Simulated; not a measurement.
# Ta2O5 (P2/m): notebook

One crystal, Ta2O5, is run at these levels: BLYP, PBE; tasks: relaxation of cell and atoms, single point.

Everything below comes from runs of the program. Logs are shortened: lines on timing, memory, paths and dates and some standing lists are left out, and cuts for length are marked.

### 1 The crystal as given

It takes space group P2/m (No. 10, monoclinic). The conventional cell has a = 3.841 Å, b = 3.863 Å, c = 6.778 Å, α = 90.00°, β = 105.57°, γ = 90.00°. Around Ta (site symmetry m) lie 5 O at 1.90 to 2.00 Å. Around O (site symmetry 2/m) lie 2 Ta at 1.90 Å. O (site symmetry m) is surrounded by 3 Ta at 1.98 to 2.21 Å. O (site symmetry m) is surrounded by 2 Ta at 1.93 Å.

The cell comes from a database or a generator and needn't be the stable form of this composition.

### 2 Relaxation of cell and atoms, BLYP

File input.yaml:

```yaml
crystal:
  lattice:
    - [3.8414080139, 0.0, 0.0]
    - [0.0, 3.86271575, 0.0]
    - [-1.8189421445, 0.0, 6.5289594201]
  atoms:
    - { symbol: Ta, position: [0.35046927, 0.0, 0.20868547] }
    - { symbol: Ta, position: [0.64953073, 0.0, 0.79131453] }
    - { symbol: O, position: [0.5, 0.0, 0.5] }
    - { symbol: O, position: [0.81023943, 0.0, 0.12937875] }
    - { symbol: O, position: [0.18976057, 0.0, 0.87062125] }
    - { symbol: O, position: [0.3378757, 0.5, 0.20167071] }
    - { symbol: O, position: [0.6621243, 0.5, 0.79832929] }
hamiltonian:
  xc: blyp
  pseudopotentials: { kind: paw }
kpoints:
  mp_grid: { grid: [7, 7, 4] }
scf:
  occupations: { method: fermi_dirac, width: 0.05 }
output:
  forces: true
  stress: true
  eigenvalues: true
relax:
  f_tol: 0.01
  max_steps: 40
  cell: { stress_tol: 0.05 }
```

Potentials or basis: built-in PAW.

Launch:

```bash
$ dft run input.yaml --threads 4 --pin off --max-ram 11264MiB --backend cpu --events-out ev --progress --plain --runs-dir out
```

The log of the run:

```text
Warning: RAYON_NUM_THREADS=4 ignored (pool sized by the plan → 4); use --threads N
Engine: dft, aarch64-unknown-linux-gnu
Pseudopotentials: kind: paw
Pseudopotential: Ta, paw, valence charge 13, recommended cutoff 420 eV (normal), Ta.paw
Pseudopotential: O, paw, valence charge 6, recommended cutoff 420 eV (normal), O.paw
Functional definition: BLYP
  parameter beta = 0.0042
  parameter a = 0.04918
  parameter b = 0.132
  parameter c = 0.2533
  parameter d = 0.349
  exchange = b88_x(beta = beta)
  correlation = lyp_c(a = a, b = b, c = c, d = d)
Crystal: 7 atoms, lattice volume = 96.878 Å³
Basis set: ecut = 420 eV, 1913 PW (Γ), exchange–correlation on 54×54×96 points (8 copies of the dense FFT grid, shifted against one another)
Bands: 35, of which v1, the nominal top of the filled ones, is band 28 counted from 1 (27 counted from 0)
Symmetry: 4 space group operations
Space group: P2/m (ITA 10), of the structure as read, at distance tolerance 4.6e-5 Å
k-points: 60 of 196
Non-local potential: Ta, projectors of the file, l = 0: 3, l = 1: 2, l = 2: 2, l = 3: 1
Non-local potential: O, projectors of the file, l = 0: 2, l = 1: 2, l = 2: 1
PAW form: soft (Blöchl's): semilocal exchange-correlation on the pseudo side does not see the compensation charge
PAW frozen core: Ta, regenerated for the run's functional, and the local potential with it (the file was generated under x = pbe(κ = 0.804, μ = 0.2195149727645171), c = pbe(β = 0.06672455060314922))
PAW frozen core: O, regenerated for the run's functional, and the local potential with it (the file was generated under x = pbe(κ = 0.804, μ = 0.2195149727645171), c = pbe(β = 0.06672455060314922))
PAW one-centre angular grid: Ta, 590 points (default); XC on 64 Gauss nodes
PAW one-centre angular grid: O, 110 points (default); XC on 64 Gauss nodes
Initial density: superposition of atomic densities (neutral atoms: chi_scale 0, normalization atom), corrected by the library's trained network
Initial wavefunctions: pseudopotential atomic-orbital guess
Functional: x = b88, c = lyp
SCF iter   1: F=—  HF=-22767.749983 eV  |F-HF|=—  |Δ(HF+E_count)|=         —  Δρ=1.93e-2  dr2=2.50e-1  ethr=1.77e-3  ⟨swp⟩=5.8  Hψ=8790  notcnv=0  defer=1
preconditioner: auto → Resta (q_TF=auto, 2.490 Å⁻¹)  ε∞=5.3  [insulator: Δε(μ)=2.619 eV  Ē_g=11.543 eV  σ=0.050 eV  W_gap=1.00  n_scr=26 (ndim 8)  ℏωp=23.9 eV  f_vac=0.158  D(μ)=0.00/eV (n_scr^D=0)  ε∞_Penn≈5.3]
SCF iter   2: F=—  HF=-22767.690531 eV  |F-HF|=—  |Δ(HF+E_count)|=   5.95e-2  Δρ=4.52e-3  dr2=1.73e-2  ethr=4.46e-4  ⟨swp⟩=2.0  Hψ=3948  notcnv=0  defer=82
SCF iter   3: F=—  HF=-22767.687255 eV  |F-HF|=—  |Δ(HF+E_count)|=   3.28e-3  Δρ=1.42e-3  dr2=8.65e-4  ethr=3.10e-5  ⟨swp⟩=2.0  Hψ=3301  notcnv=0  defer=82
SCF iter   4: F=—  HF=-22767.687546 eV  |F-HF|=—  |Δ(HF+E_count)|=   2.91e-4  Δρ=6.08e-4  dr2=2.65e-4  ethr=1.54e-6  ⟨swp⟩=2.4  Hψ=3353  notcnv=0  defer=82
SCF iter   5: F=—  HF=-22767.687514 eV  |F-HF|=—  |Δ(HF+E_count)|=   3.16e-5  Δρ=1.17e-4  dr2=3.03e-5  ethr=4.73e-7  ⟨swp⟩=2.0  Hψ=3018  notcnv=0  defer=82
SCF iter   6: F=—  HF=-22767.688367 eV  |F-HF|=—  |Δ(HF+E_count)|=   8.53e-4  Δρ=4.49e-5  dr2=2.45e-6  ethr=5.40e-8  ⟨swp⟩=2.1  Hψ=3365  notcnv=0  defer=82
SCF iter   7: F=—  HF=-22767.688367 eV  |F-HF|=—  |Δ(HF+E_count)|=   1.57e-8  Δρ=3.59e-5  dr2=1.11e-6  ethr=4.37e-9  ⟨swp⟩=2.0  Hψ=3121  notcnv=0  defer=82
SCF iter   8: F=—  HF=-22767.688367 eV  |F-HF|=—  |Δ(HF+E_count)|=   1.41e-7  Δρ=1.75e-5  dr2=2.92e-7  ethr=1.98e-9  ⟨swp⟩=2.0  Hψ=3154  notcnv=0  defer=82
SCF iter   9: F=-22767.688367 eV  HF=-22767.688367 eV  |F-HF|=1.21e-8  |Δ(HF+E_count)|=   4.22e-8  Δρ=4.81e-6  dr2=2.53e-8  ethr=1.79e-10  ⟨swp⟩=9.7  Hψ=7745  notcnv=0
SCF 1 converged in 9 iterations: F = -22767.688367 eV  dr2 = 2.53e-8
relax step   1: F+E_penalty+E_count = -22767.68836667 eV  Δ(F+E_penalty+E_count) = +0.000e0 eV  max|allowed force component| = 1.234e-1 eV/Å  Δτ_max = 0.0000 Å  P = +8.935 GPa  Ω = 96.878 Å³  (9 SCF iters, dr2 threshold 1.00e-7 eV, accepted)
Crystal: 7 atoms, lattice volume = 101.242 Å³
Basis set: ecut = 420 eV, 2001 PW (Γ), exchange–correlation on 54×54×96 points (8 copies of the dense FFT grid, shifted against one another)
Initial density: handed on by an earlier stage of this run
Initial wavefunctions: those handed on with the density
iter 1 solved again at ethr=1.26e-4 eV; its pass at ethr=3.10e-3 eV (dr2=7.08e-2 eV) is discarded
[... 86 lines left out ...]
SCF iter   6: F=-22767.797763 eV  HF=-22767.797763 eV  |F-HF|=3.65e-8  |Δ(HF+E_count)|=   5.32e-8  Δρ=8.74e-6  dr2=9.42e-8  ethr=8.61e-10  ⟨swp⟩=5.4  Hψ=7329  notcnv=0
SCF 8 converged in 6 iterations: F = -22767.797763 eV  dr2 = 9.42e-8
relax step   8: F+E_penalty+E_count = -22767.79776269 eV  Δ(F+E_penalty+E_count) = +7.455e-4 eV  max|allowed force component| = 6.229e-3 eV/Å  Δτ_max = 0.0091 Å  P = -0.026 GPa  Ω = 100.886 Å³  energy of the carried Pulay correction = -9.347e-4 eV  (6 SCF iters, dr2 threshold 4.82e-7 eV, accepted)
Crystal: 7 atoms, lattice volume = 100.865 Å³
iter 1 solved again at ethr=1.13e-7 eV; its pass at ethr=3.10e-3 eV (dr2=6.30e-5 eV) is discarded
SCF iter   1: F=—  HF=-22767.797178 eV  |F-HF|=—  |Δ(HF+E_count)|=         —  Δρ=3.12e-4  dr2=6.67e-5  ethr=1.13e-7  ⟨swp⟩=2.4  Hψ=10881  notcnv=0
preconditioner: auto → Resta (q_TF=auto, 2.473 Å⁻¹)  ε∞=5.5  [insulator: Δε(μ)=2.261 eV  Ē_g=11.057 eV  σ=0.050 eV  W_gap=1.00  n_scr=26 (ndim 8)  ℏωp=23.4 eV  f_vac=0.164  D(μ)=0.00/eV (n_scr^D=0)  ε∞_Penn≈5.5]
SCF iter   2: F=—  HF=-22767.797982 eV  |F-HF|=—  |Δ(HF+E_count)|=   8.04e-4  Δρ=1.53e-4  dr2=1.84e-5  ethr=1.13e-7  ⟨swp⟩=2.0  Hψ=3132  notcnv=0
SCF iter   3: F=—  HF=-22767.797979 eV  |F-HF|=—  |Δ(HF+E_count)|=   2.43e-6  Δρ=8.25e-5  dr2=5.21e-6  ethr=3.28e-8  ⟨swp⟩=2.0  Hψ=2685  notcnv=0
[... 8 lines left out ...]
SCF iter   3: F=—  HF=-22767.798024 eV  |F-HF|=—  |Δ(HF+E_count)|=   1.61e-7  Δρ=1.52e-5  dr2=1.81e-7  ethr=1.55e-9  ⟨swp⟩=2.0  Hψ=3035  notcnv=0
SCF iter   4: F=—  HF=-22767.798024 eV  |F-HF|=—  |Δ(HF+E_count)|=   3.22e-8  Δρ=4.88e-6  dr2=2.30e-8  ethr=3.24e-10  ⟨swp⟩=2.0  Hψ=3224  notcnv=0
SCF iter   5: F=-22767.798024 eV  HF=-22767.798024 eV  |F-HF|=5.86e-10  |Δ(HF+E_count)|=   1.87e-9  Δρ=1.66e-6  dr2=3.34e-9  ethr=2.81e-11  ⟨swp⟩=4.3  Hψ=6811  notcnv=0
SCF 10 converged in 5 iterations: F = -22767.798024 eV  dr2 = 3.34e-9
relax step  10: F+E_penalty+E_count = -22767.79802364 eV  Δ(F+E_penalty+E_count) = -4.484e-5 eV  max|allowed force component| = 2.785e-4 eV/Å  Δτ_max = 0.0007 Å  P = -0.001 GPa  Ω = 100.856 Å³  energy of the carried Pulay correction = -7.938e-4 eV  (5 SCF iters, dr2 threshold 1.57e-8 eV, accepted)
iter 1 solved again at ethr=2.75e-8 eV; its pass at ethr=3.10e-3 eV (dr2=1.54e-5 eV) is discarded
SCF iter   1: F=—  HF=-22767.797972 eV  |F-HF|=—  |Δ(HF+E_count)|=         —  Δρ=5.99e-5  dr2=2.67e-7  ethr=2.75e-8  ⟨swp⟩=4.0  Hψ=15474  notcnv=0
preconditioner: auto → Resta (q_TF=auto, 2.473 Å⁻¹)  ε∞=5.5  [insulator: Δε(μ)=2.262 eV  Ē_g=11.058 eV  σ=0.050 eV  W_gap=1.00  n_scr=26 (ndim 8)  ℏωp=23.4 eV  f_vac=0.164  D(μ)=0.00/eV (n_scr^D=0)  ε∞_Penn≈5.5]
SCF iter   2: F=—  HF=-22767.798878 eV  |F-HF|=—  |Δ(HF+E_count)|=   9.06e-4  Δρ=3.10e-5  dr2=1.12e-7  ethr=4.76e-10  ⟨swp⟩=3.4  Hψ=5054  notcnv=0
SCF iter   3: F=—  HF=-22767.798901 eV  |F-HF|=—  |Δ(HF+E_count)|=   2.23e-5  Δρ=1.54e-5  dr2=2.29e-8  ethr=2.00e-10  ⟨swp⟩=2.0  Hψ=3136  notcnv=0
SCF iter   4: F=—  HF=-22767.798907 eV  |F-HF|=—  |Δ(HF+E_count)|=   6.29e-6  Δρ=5.99e-6  dr2=2.35e-9  ethr=4.09e-11  ⟨swp⟩=2.0  Hψ=3095  notcnv=0
SCF iter   5: F=—  HF=-22767.798908 eV  |F-HF|=—  |Δ(HF+E_count)|=   1.14e-6  Δρ=1.58e-6  dr2=3.51e-10  ethr=4.20e-12  ⟨swp⟩=2.0  Hψ=3274  notcnv=0
SCF iter   6: F=—  HF=-22767.798908 eV  |F-HF|=—  |Δ(HF+E_count)|=   8.03e-8  Δρ=3.32e-7  dr2=7.25e-11  ethr=1.00e-12  ⟨swp⟩=5.3  Hψ=8199  notcnv=0
SCF iter   7: F=-22767.798908 eV  HF=-22767.798908 eV  |F-HF|=1.46e-11  |Δ(HF+E_count)|=  4.77e-10  Δρ=6.60e-8  dr2=6.73e-12  ethr=1.00e-12  ⟨swp⟩=4.0  Hψ=6599  notcnv=0
SCF 11 converged in 7 iterations: F = -22767.798908 eV  dr2 = 6.73e-12
relax step  11: F+E_penalty+E_count = -22767.79890818 eV  Δ(F+E_penalty+E_count) = -8.845e-4 eV  max|allowed force component| = 1.196e-4 eV/Å  Δτ_max = 0.0000 Å  P = +0.006 GPa  Ω = 100.856 Å³  stress off target by 2.56e-2 GPa  SCF on the basis re-selected at this cell (its energy is not comparable with the rows above)  (7 SCF iters)
basis re-selected at this cell: Δ(F+E_penalty+E_count) = -8.845e-4 eV, ΔP = +0.007 GPa vs the last step (what re-selecting the basis moved, of the pressure what is left beyond the Pulay correction that the steps carried, after the strain that the cell walked since its last selection, with what the two solves' SCF thresholds leave and, on support functions, any second-order correction that the steps lacked; it is no measure of the basis error at this ecutwfc). This SCF's stress stands 2.56e-2 GPa from its target on what of the cell is left free (relax.cell.stress_tol is 5.00e-2 GPa) and its largest allowed force component is 1.20e-4 eV/Å (relax.f_tol is 1.00e-2 eV/Å): within both
SCF converged after 7 iterations
Free energy (F): -22767.798908 eV
Harris-Foulkes:  -22767.798908 eV  (|F-HF|=1.46e-11)
Internal energy: -22767.798908 eV  (E = F + TS)
E sigma→0 (E₀):  -22767.798908 eV
Fermi energy:    7.970266 eV
--- Per-component energies (eV) ---
  E_band       = -558.201366
  E_kinetic    = 1595.853509
  E_local      = -4466.133580  (includes V_loc(G=0)·N_el)
  E_nonlocal   = 270.441820
  E_hartree    = 1653.832810
  E_xc         = -791.908354
  E_vxc        = -859.546216  (∫ρ·V_xc dr)
  E_paw        = -17652.782806  (= ΣΔE_a)
  E_vpaw       = -406.495157  (= ΣTr[D̂ρ^β])
  E_aug_tail   = 0.012703  (compensation charges beyond the density's cutoff)
  E_ewald      = -3377.598163
  E_core_change = 0.483155  (= ΣΔE_core)
  E_smearing   = -0.000000  (= −TS)
  E_closure    = -0.000000  (closes the sum)
  Σ components = -22767.798908   (vs F -22767.798908, Δ=0.00e0)
--- Forces (eV/Å), atoms counted from 1 ---
  atom   1  Ta     0.00011957    -0.00000000    -0.00006302
  atom   2  Ta    -0.00011957     0.00000000     0.00006302
  atom   3  O      0.00000000     0.00000000     0.00000000
  atom   4  O     -0.00008454    -0.00000000     0.00002975
  atom   5  O      0.00008454     0.00000000    -0.00002975
  atom   6  O     -0.00003612    -0.00000000     0.00009988
  atom   7  O      0.00003612     0.00000000    -0.00009988
  max |Σ_I F_I| component: 0.00e0 eV/Å
--- Stress (GPa, compression-positive) ---
        0.004734       0.000000      -0.018938
        0.000000       0.005166      -0.000000
       -0.018938      -0.000000       0.008492
  P = ⅓ Tr σ = 0.0061 GPa (0.061 kbar)
--- Band table (eV; the first three rows and the last of 60) ---
  k-point 0: bands = ["-61.1916", "-61.1857", "-27.8679", "-27.7028", "-27.6747", "-27.6590", "-27.5226", "-27.5070", "-11.2952", "-10.5455", "-10.0396", "-9.9389", "-9.9098", "1.9190", "2.0976", "2.1583", "3.7549", "3.8419", "4.3378", "4.5072", "4.7627", "5.1382", "5.4788", "5.8817", "5.9361", "6.0820", "6.2030", "6.2765", "9.1010", "9.4276", "9.5565", "11.0186", "11.0568", "12.0749", "12.4380"]
  k-point 1: bands = ["-61.1914", "-61.1859", "-27.8433", "-27.7042", "-27.7003", "-27.6575", "-27.5214", "-27.5082", "-11.2209", "-10.5480", "-10.1648", "-9.9488", "-9.8513", "1.3614", "2.0660", "2.8467", "3.8942", "3.9771", "4.2890", "4.3413", "4.6699", "5.1849", "5.5810", "5.9379", "5.9380", "5.9864", "6.1077", "6.2227", "9.0826", "9.4484", "9.5585", "10.9434", "11.1345", "12.4072", "12.5354"]
  k-point 2: bands = ["-61.1913", "-61.1860", "-27.8023", "-27.7424", "-27.7055", "-27.6562", "-27.5198", "-27.5098", "-11.1320", "-10.5514", "-10.2810", "-9.9465", "-9.8277", "1.1334", "1.9867", "3.3346", "3.9640", "4.1219", "4.2239", "4.3233", "4.4414", "5.2397", "5.7477", "5.8237", "5.9482", "5.9960", "6.0547", "6.1079", "9.0661", "9.4672", "9.5611", "10.8658", "11.2106", "12.3795", "12.4137"]
  k-point 59: bands = ["-61.1882", "-61.1867", "-27.8523", "-27.8068", "-27.7204", "-27.6796", "-27.6084", "-27.6022", "-10.4281", "-9.9417", "-9.8044", "-8.7156", "-8.6793", "1.0343", "1.5507", "1.5838", "1.8231", "2.0626", "2.1968", "2.4746", "2.7642", "3.2179", "4.3472", "4.5346", "4.6662", "6.1523", "6.7118", "6.8039", "9.9734", "11.5081", "12.0826", "12.4878", "12.8941", "13.1105", "13.7657"]
--- Relaxed structure (9 steps of the walk, 8 accepted, 2 SCFs on fresh bases) ---
  F+E_penalty+E_count = -22767.79890818 eV   max|allowed force component| = 1.196e-4 eV/Å   (the final SCF, on the basis selected at the relaxed cell)
  cell:  # Å, volume = 100.8560 Å³
    - [3.887416528009576, -6.228137427557418e-18, -0.028049037397959827]
    - [-6.262684007410619e-18, 3.9099709610885367, 1.4027775268482292e-17]
    - [-1.8884004918815869, 2.6659542670456295e-17, 6.649023326536534]
  atoms:
    - { symbol: Ta, position: [0.3548624018429005, 5.446186713963861e-19, 0.21013658249603137] }
    - { symbol: Ta, position: [0.6451375981570995, -5.446186713963847e-19, 0.7898634175039685] }
    - { symbol: O, position: [0.5, 3.851859888774472e-34, 0.5] }
    - { symbol: O, position: [0.8148370679694722, 3.0931632363016504e-19, 0.13020290973968604] }
    - { symbol: O, position: [0.1851629320305278, -3.093163236301635e-19, 0.8697970902603139] }
    - { symbol: O, position: [0.35194346411681443, 0.5, 0.20529386350589915] }
    - { symbol: O, position: [0.6480565358831853, 0.5, 0.7947061364941007] }
```

It took 48 s on 4 threads of Arm Neoverse V1, shared host; peak memory 0.52 GiB.

What came out:

```
Free energy                            : -22767.7989 eV
Relaxed volume                         : 14.41 Å³/atom
Relaxed cell                           : a = 3.888 Å, b = 3.910 Å, c = 6.912 Å, α = 90.00°, β = 106.27°, γ = 90.00°
Space group after relaxing (to 0.05 Å) : Cmmm (No. 65)
Energy gained by relaxing              : 15.8 meV/atom
Ionic steps                            : 10
Pressure after relaxing                : 0.0 GPa
Band gap on the k mesh                 : 2.26 eV, indirect (least direct gap 2.82 eV)
```

The path:
| step | energy change (eV) | largest force (eV/Å) | volume (Å³) |
| --- | --- | --- | --- |
| 1 | 0.0000 | 0.1241 | 96.88 |
| 2 | -0.0828 | 0.0329 | 101.24 |
| 3 | -0.0877 | 0.0182 | 100.72 |
| 4 | -0.0882 | 0.0117 | 100.67 |
| 5 | -0.0884 | 0.0015 | 100.68 |
| 6 | -0.1101 | 0.0019 | 100.68 |
| 7 | -0.1094 | 0.0062 | 100.89 |
| 8 | -0.1096 | 0.0061 | 100.86 |
| 9 | -0.1097 | 0.0003 | 100.86 |
| 10 | -0.1105 | 0.0001 | 100.86 |

Final structure:
```
Ta O
1.0
     3.88742    0.00000   -0.02805
     0.00000    3.90997    0.00000
    -1.88840    0.00000    6.64902
Ta O
2 5
Direct
  0.35486 0.00000 0.21014
  0.64514 0.00000 0.78986
  0.50000 0.00000 0.50000
  0.81484 0.00000 0.13020
  0.18516 0.00000 0.86980
  0.35194 0.50000 0.20529
  0.64806 0.50000 0.79471
```

Caveat: odd divisions of the mesh miss points on the zone boundary, where band edges often lie, so the gap on the mesh can be too wide; the plane-wave basis is chosen anew once the cell has moved, so the energies of steps on either side of that aren't comparable; the pressure holds a Pulay correction of +0.7 GPa for the finite cutoff; spin-orbit coupling is left out, which moves the levels of the heavy elements; the PAW data sets come from PBE, with cores solved anew for the run's functional, which leaves a small shift of forces and pressure. A k mesh can miss the band edges.

### 3 Single point, PBE

Edit input.yaml of step 2 so:

```diff
@@ -14,3 +14,3 @@
 hamiltonian:
-  xc: blyp
+  xc: pbe
   pseudopotentials: { kind: paw }
@@ -19,3 +19,3 @@
 scf:
-  occupations: { method: fermi_dirac, width: 0.05 }
+  occupations: { method: gaussian, width: 0.012 }
 output:
@@ -24,5 +24 @@
   eigenvalues: true
-relax:
-  f_tol: 0.01
-  max_steps: 40
-  cell: { stress_tol: 0.05 }
```

Potentials or basis: built-in PAW.

Launch:

```bash
$ dft run input.yaml --threads 4 --pin off --max-ram 11264MiB --backend cpu --events-out ev --progress --plain --runs-dir out
```

Run time: 3.4 s. Hardware: 4 threads of Arm Neoverse V1, shared host; peak memory 0.47 GiB.

The run converged. Its results:

```yaml
Free_energy: -22709.1783 eV
Pressure: 4.2 GPa
Largest_force: 0.069 eV/Å
Band_gap_on_the_k_mesh: 2.33 eV, indirect (least direct gap 2.92 eV)
```

Forces on the atoms (eV/Å):
```
Ta   0.021  0.000 -0.023
Ta  -0.021  0.000  0.023
O    0.000  0.000  0.000
O    0.006  0.000  0.069
O   -0.006  0.000 -0.069
O    0.006  0.000  0.031
O   -0.006  0.000 -0.031
```

Stress tensor (GPa, compression positive):
```
3.85 0.00 0.00
0.00 4.61 0.00
0.00 0.00 4.04
```

Levels at points of the mesh, in eV from the valence-band top:
```tsv
k point	band 26	band 27	band 28	band 29	band 30	band 31
(0.00, 0.00, 0.00)	-0.76	-0.56	-0.54	2.37	2.76	2.91
(0.00, 0.00, -0.50)	-0.81	-0.72	-0.72	2.33	2.80	2.87
```

Caveat: odd divisions of the mesh miss points on the zone boundary, where band edges often lie, so the gap on the mesh can be too wide; the pressure holds a Pulay correction of +0.6 GPa for the finite cutoff; spin-orbit coupling is left out, which moves the levels of the heavy elements.
